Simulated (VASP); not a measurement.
MgF2:

```
Mg F
1.0
     4.64398    0.00000    0.00000
     0.00000    4.73495    0.00000
     0.00000    0.00000    3.09233
Mg F
2 4
Direct
  0.50000 0.50000 0.50000
  0.00000 0.00000 0.00000
  0.78583 0.17982 0.50000
  0.21417 0.82018 0.50000
  0.28583 0.32018 0.00000
  0.71417 0.67982 0.00000
```

The cell comes from a database or a generator and needn't be the stable form of this composition.

| Quantity | Value |
| --- | --- |
| Program | VASP 6.6.1 |
| Task | relaxation of cell and atoms |
| Functional | LDA |
| Potentials or basis | VASP PAW LDA potentials, release 64 (Mg, F) |
| Cutoff | 600 eV |
| k mesh | 6 × 6 × 8 |
| Occupations | gaussian, width 0.02 eV |
| Spin | no spin polarisation |

At the start: pressure -10.2 GPa; volume 11.33 Å³/atom.

Question: How do energy, volume and symmetry change on relaxing?

Answer: Over 27 steps the energy falls by 41.0 meV/atom and the volume is 10.23 Å³/atom (-9.8 %); space group P4_2/mnm (No. 136, to 0.05 Å).

The path:
```
step  energy change (eV)  largest force (eV/Å)  pressure (GPa)  volume (Å³)
   1              0.0000                0.1447          -10.22        68.00
   2             -0.2368                0.1389            0.28        61.13
   3             -0.2370                0.1320           -0.08        61.30
   4             -0.2407                0.0447           -0.02        61.18
   5             -0.2411                0.0317            0.04        61.12
   6             -0.2411                0.0306            0.04        61.13
   7             -0.2413                0.0287            0.00        61.15
   8             -0.2417                0.0258           -0.08        61.21
   9             -0.2418                0.0327           -0.27        61.34
  10             -0.2419                0.0278           -0.19        61.29
  11             -0.2421                0.0280           -0.16        61.27
  12             -0.2425                0.0292            0.00        61.22
  13             -0.2430                0.0328            0.26        61.11
  14             -0.2429                0.0452            0.81        60.89
  15             -0.2431                0.0385            0.54        61.00
  16             -0.2433                0.0364            0.51        61.01
  17             -0.2438                0.0300            0.45        61.06
  18             -0.2446                0.0170            0.30        61.15
  19             -0.2454                0.0108           -0.03        61.34
  20             -0.2454                0.0169           -0.10        61.38
  21             -0.2455                0.0118           -0.05        61.37
  22             -0.2458                0.0041            0.07        61.32
  23             -0.2455                0.0379            0.32        61.23
  24             -0.2459                0.0128            0.13        61.30
  25             -0.2461                0.0064            0.01        61.36
  26             -0.2461                0.0007           -0.10        61.41
  27             -0.2462                0.0017            0.02        61.35
```

Final structure:
```
Mg F
1.0
     4.52432    0.00000    0.00000
     0.00000    4.52188    0.00000
     0.00000    0.00000    2.99895
Mg F
2 4
Direct
  0.50000 0.50000 0.50000
  0.00000 0.00000 0.00000
  0.80296 0.19782 0.50000
  0.19704 0.80218 0.50000
  0.30296 0.30218 0.00000
  0.69704 0.69782 0.00000
```

The LDA cell relaxation behind this (6 atoms in its input) took 20 min of wall time on one MPI rank of Intel Xeon Platinum 8259CL (Skylake/Cascade Lake). The command was `mpirun -np 1 vasp_std > vasp.out`. The host was shared with other jobs.
